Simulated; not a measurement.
# Cu2O with Ag replacing Cu: what each run costs

Cu2O with Ag replacing Cu, neutral cell. Cell: 24 atoms, space group R-3m, a = 7.379 Å, b = 7.379 Å, c = 7.379 Å, α = 109.47°, β = 109.47°, γ = 109.47°.

All runs are DFT with the program on 1 thread of Arm Neoverse V1 (aarch64; 8 cores open to the job, memory cap 3.0 GiB, no GPU), a shared host.

(1) Rank the runs by wall time, shortest first.
A. relaxation of the ions, PBE, 420 eV, 3×3×3 k-points, smearing 0.01 eV
B. single point, PBE, 420 eV, 3×3×3 k-points, smearing 0.01 eV
C. single point at relaxed positions, r2SCAN, 500 eV, 3×3×3 k-points, smearing 0.01 eV

Results:

(1) B (53 s, 0.86 GiB), C (1.7 min, 1.5 GiB), A (3 min, 0.9 GiB).
